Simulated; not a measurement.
# LuPd3: how the settings move a single-point run

How sensitive is a single-point run of LuPd3 to its settings? A reference run comes first, then two runs with altered input.

Method: reference: DFT, PBE, all-electron PAW with datasets made for the crystal, scalar-relativistic.

**1. The structure to begin with**

It takes space group Pm-3m (No. 221, cubic). Conventional cell: a = 4.029 Å, b = 4.029 Å, c = 4.029 Å, α = 90.00°, β = 90.00°, γ = 90.00°. Around Lu (site symmetry m-3m) lie 12 Pd at 2.85 Å. Around Pd (site symmetry 4/mmm) lie 4 Lu at 2.85 Å and 8 Pd at 2.85 Å.

As a file:

```xyz
4
Lattice="4.0290 0.0000 0.0000 0.0000 4.0290 0.0000 0.0000 0.0000 4.0290" Properties=species:S:1:pos:R:3 pbc="T T T"
Lu    0.0000    0.0000    0.0000
Pd    0.0000    2.0145    2.0145
Pd    2.0145    0.0000    2.0145
Pd    2.0145    2.0145    0.0000
```

**2. Reference**

File input.yaml:

```yaml
crystal:
  lattice:
    - [4.029, 0.0, 0.0]
    - [0.0, 4.029, 0.0]
    - [0.0, 0.0, 4.029]
  atoms:
    - { symbol: Lu, position: [0.0, 0.0, 0.0] }
    - { symbol: Pd, position: [0.0, 0.5, 0.5] }
    - { symbol: Pd, position: [0.5, 0.0, 0.5] }
    - { symbol: Pd, position: [0.5, 0.5, 0.0] }
kpoints:
  mp_grid: { grid: [10, 10, 10] }
  band_path:
    path:
      - [0.0, 0.0, 0.0]
      - [0.0, 0.5, 0.0]
      - [0.5, 0.5, 0.0]
      - [0.0, 0.0, 0.0]
      - [0.5, 0.5, 0.5]
      - [0.0, 0.5, 0.0]
      - [0.5, 0.5, 0.5]
      - [0.5, 0.5, 0.0]
    npoints: 8
scf:
  occupations: { method: fermi_dirac, width: 0.05 }
hamiltonian:
  xc: pbe
  pseudopotentials: { kind: all_electron, datasets: crystal }
output:
  forces: true
  stress: true
  eigenvalues: true
  efg: { contact_densities: true }
```

Run with:

```console
$ dft run input.yaml --threads 1 --pin off --max-ram 4096MiB --backend cpu --events-out ev --progress --plain --runs-dir out
```

The main lines of its log:

```text
[...]
Basis set: ecut = 340 eV, 925 PW (Γ), exchange–correlation on 50×50×50 points (8 copies of the dense FFT grid, shifted against one another)
[...]
k-points: 56 of 1000
[...]
SCF iter   1: F=—  HF=-808167.603434 eV  |F-HF|=—  |Δ(HF+E_count)|=         —  Δρ=9.10e-2  dr2=5.74e0  ethr=6.84e-3  ⟨swp⟩=2.0  Hψ=12514  notcnv=0
preconditioner: auto → Kerker (q_TF=auto, 2.816 Å⁻¹)  [metal: Δε(μ)=0.014 eV  Ē_g=10.415 eV  σ=0.050 eV  W_gap=0.07  n_scr=26 (ndim 8)  ℏωp=33.4 eV  f_vac=0.000  D(μ)=4.07/eV (n_scr^D=32)]
[...]
SCF iter   2: F=—  HF=-808166.668187 eV  |F-HF|=—  |Δ(HF+E_count)|=   9.35e-1  Δρ=1.72e-2  dr2=2.25e-1  ethr=2.88e-4  ⟨swp⟩=3.1  Hψ=10930  notcnv=0
[...]
SCF iter  11: F=—  HF=-808166.559896 eV  |F-HF|=—  |Δ(HF+E_count)|=   3.03e-7  Δρ=1.01e-5  dr2=1.22e-7  ethr=1.12e-9  ⟨swp⟩=3.0  Hψ=5879  notcnv=0
SCF iter  12: F=-808166.559896 eV  HF=-808166.559896 eV  |F-HF|=4.40e-8  |Δ(HF+E_count)|=   1.32e-8  Δρ=9.03e-6  dr2=5.63e-8  ethr=1.54e-10  ⟨swp⟩=3.1  Hψ=5346  notcnv=0
[...]
SCF converged after 12 iterations
Free energy (F): -808166.559900 eV
[...]
E sigma→0 (E₀):  -808166.552648 eV
[...]
Fermi energy:    21.250187 eV
[...]
  P = ⅓ Tr σ = 6.5900 GPa (65.900 kbar)
[...]
```

It took 52 s on 1 thread of Intel Xeon Platinum 8488C (Sapphire Rapids), shared host; peak memory 0.99 GiB.

**3. Changing settings: occupations.method cold, occupations.width 0.001, xc rpbe**

input.yaml, as its differences from that of step 2:

```diff
@@ -24,5 +24,5 @@
 scf:
-  occupations: { method: fermi_dirac, width: 0.05 }
+  occupations: { method: cold, width: 0.001 }
 hamiltonian:
-  xc: pbe
+  xc: rpbe
   pseudopotentials: { kind: all_electron, datasets: crystal }
```

Run with:

```console
$ dft run input.yaml --threads 1 --pin off --max-ram 4096MiB --backend cpu --events-out ev --progress --plain --runs-dir out
```

What it wrote, shortened:

```text
[...]
Pd, Lu: output.efg is read without spin–orbit coupling, which moves field gradients at and beside such atoms by some per cent and up to a factor of two; PAW files take it under magnetization.noncollinear and magnetization.spin_orbit
[...]
Pseudopotentials: kind: all_electron
Pseudopotential: Lu, paw, valence charge 25, recommended cutoff 340 eV (normal), Koelling and Harmon's equation, gaussian nucleus
Pseudopotential: Pd, paw, valence charge 18, recommended cutoff 340 eV (normal), Koelling and Harmon's equation, gaussian nucleus
Functional definition: RPBE
[...]
Crystal: 4 atoms, lattice volume = 65.402 Å³
Basis set: ecut = 340 eV, 925 PW (Γ), exchange–correlation on 50×50×50 points (8 copies of the dense FFT grid, shifted against one another)
Bands: 48, of which v1, the nominal top of the filled ones, is band 40 counted from 1 (39 counted from 0)
Symmetry: 48 space group operations
Space group: Pm-3m (ITA 221), of the structure as read, at distance tolerance 4.0e-5 Å
k-points: 56 of 1000
[...]
SCF iter   1: F=—  HF=-808202.600882 eV  |F-HF|=—  |Δ(HF+E_count)|=         —  Δρ=8.10e-2  dr2=4.50e0  ethr=5.40e-3  ⟨swp⟩=2.1  Hψ=12561  notcnv=0
[...]
SCF iter  13: F=-808201.885579 eV  HF=-808201.885579 eV  |F-HF|=8.03e-9  |Δ(HF+E_count)|=   9.08e-8  S|Δr|=    0.00e0  Δρ=2.52e-6  dr2=3.01e-9  ethr=2.02e-11  ⟨swp⟩=3.0  Hψ=5438  notcnv=0  defer=1
[...]
NSCF: frozen V_eff on 57 k-points
[...]
Past the cutoffs: a stress includes 0.0071 GPa for waves and charges beyond them, in addition to the slope of what the spheres take
In the spheres:  the bands' charges fall short by 7.5e-7 e at most (sound up to 1e-3)
Fermi energy:    21.333133 eV
[...]
  The terms above E_closure are by the made datasets' own strengths, without shells solved beside the bands.
--- Forces (eV/Å), atoms counted from 1 ---
  atom   1  Lu    -0.00000000     0.00000000    -0.00000000
  atom   2  Pd    -0.00000000    -0.00000000    -0.00000000
  atom   3  Pd    -0.00000000     0.00000000     0.00000000
  atom   4  Pd    -0.00000000     0.00000000     0.00000000
[...]
--- Stress (GPa, compression-positive) ---
       10.815206      -0.000000       0.000000
       -0.000000      10.815206      -0.000000
        0.000000      -0.000000      10.815206
  P = ⅓ Tr σ = 10.8152 GPa (108.152 kbar)
--- PAW observables at the nuclei: V_zz in 10²¹ V/m², potentials from the cell's mean, atoms counted from 1 ---
  atom   1  Lu V_zz =    -0.000000   η = 0.0000   by run symmetry: forbidden
            electrostatic potential = -13876.748886 V   contact ρ = 6966265.732238 e/Å³
  atom   2  Pd V_zz =    -7.836543   η = 0.0000   by run symmetry: allowed
            electrostatic potential = -7256.036477 V   contact ρ = 866137.981113 e/Å³
  atom   3  Pd V_zz =    -7.836543   η = 0.0000   by run symmetry: allowed
            electrostatic potential = -7256.036477 V   contact ρ = 866137.981112 e/Å³
  atom   4  Pd V_zz =    -7.836543   η = 0.0000   by run symmetry: allowed
            electrostatic potential = -7256.036477 V   contact ρ = 866137.981113 e/Å³
--- Band table (eV; the first three rows and the last of 56) ---
[...]
```

Wall time 60 s (1 thread of Intel Xeon Platinum 8488C (Sapphire Rapids), shared host); peak memory 1.1 GiB.

A change of functional puts the total energy on another scale; the pressure goes from 6.6 to 10.8 GPa. The smearing changed too.

**4. Variant: xc pbesol**

input.yaml, as its differences from that of step 2:

```diff
@@ -26,3 +26,3 @@
 hamiltonian:
-  xc: pbe
+  xc: pbesol
   pseudopotentials: { kind: all_electron, datasets: crystal }
```

Run with:

```console
$ dft run input.yaml --threads 1 --pin off --max-ram 4096MiB --backend cpu --events-out ev --progress --plain --runs-dir out
```

What it wrote, shortened:

```text
[...]
Pd, Lu: output.efg is read without spin–orbit coupling, which moves field gradients at and beside such atoms by some per cent and up to a factor of two; PAW files take it under magnetization.noncollinear and magnetization.spin_orbit
[...]
Pseudopotentials: kind: all_electron
Pseudopotential: Lu, paw, valence charge 25, recommended cutoff 340 eV (normal), Koelling and Harmon's equation, gaussian nucleus
Pseudopotential: Pd, paw, valence charge 18, recommended cutoff 340 eV (normal), Koelling and Harmon's equation, gaussian nucleus
Functional definition: PBEsol
[...]
Crystal: 4 atoms, lattice volume = 65.402 Å³
Basis set: ecut = 340 eV, 925 PW (Γ), exchange–correlation on 50×50×50 points (8 copies of the dense FFT grid, shifted against one another)
Bands: 48, of which v1, the nominal top of the filled ones, is band 40 counted from 1 (39 counted from 0)
[...]
--- Stress (GPa, compression-positive) ---
       -1.286120      -0.000000       0.000000
       -0.000000      -1.286120      -0.000000
        0.000000      -0.000000      -1.286120
  P = ⅓ Tr σ = -1.2861 GPa (-12.861 kbar)
--- PAW observables at the nuclei: V_zz in 10²¹ V/m², potentials from the cell's mean, atoms counted from 1 ---
  atom   1  Lu V_zz =    -0.000000   η = 0.0000   by run symmetry: forbidden
            electrostatic potential = -13873.785387 V   contact ρ = 6952984.901206 e/Å³
  atom   2  Pd V_zz =    -7.618659   η = 0.0000   by run symmetry: allowed
            electrostatic potential = -7253.540262 V   contact ρ = 864357.586117 e/Å³
  atom   3  Pd V_zz =    -7.618659   η = 0.0000   by run symmetry: allowed
            electrostatic potential = -7253.540262 V   contact ρ = 864357.586121 e/Å³
  atom   4  Pd V_zz =    -7.618659   η = 0.0000   by run symmetry: allowed
            electrostatic potential = -7253.540262 V   contact ρ = 864357.586115 e/Å³
--- Band table (eV; the first three rows and the last of 56) ---
[...]
```

Run time: 52 s. Hardware: 1 thread of Intel Xeon Platinum 8488C (Sapphire Rapids), shared host; peak memory 1 GiB.

A change of functional puts the total energy on another scale; the pressure goes from 6.6 to -1.3 GPa. At this fixed cell a lower pressure means that this functional prefers a smaller volume than the reference.

**5. Comparison**

```tsv
run	ending	energy change	pressure (GPa)	gap (eV)	force (eV/Å)	cycles	time
reference	converged	-	6.6	0.00	0.00	12	52 s
1: occupations.method cold, occupations.width 0.001, xc rpbe	converged	not comparable	10.8	0.00	0.00	13	60 s
2: xc pbesol	converged	not comparable	-1.3	0.00	0.00	12	52 s
```

Residual by cycle in the longest SCF loop of each run; runs are numbered as in the table. The quantity is the density residual dr2, in eV.

```tsv
cycle	reference	run 1	run 2
1	5.74	4.5	7.67
2	0.225	0.197	0.249
3	0.158	0.131	0.194
4	0.0879	0.0391	0.109
5	0.0648	0.0228	0.0892
6	0.00406	0.00158	0.00624
8	1.7e-4	1.2e-4	1.4e-4
9	7.2e-6	4.7e-6	8.3e-6
10	8.9e-7	2.8e-6	1.2e-6
11	1.2e-7	2.2e-8	1.6e-7
12	5.6e-8	1.6e-8	6.5e-8
13	-	3.0e-9	-
```

What this shows: The pressure spans -1.3 to 10.8 GPa over the reference and the converged variants.
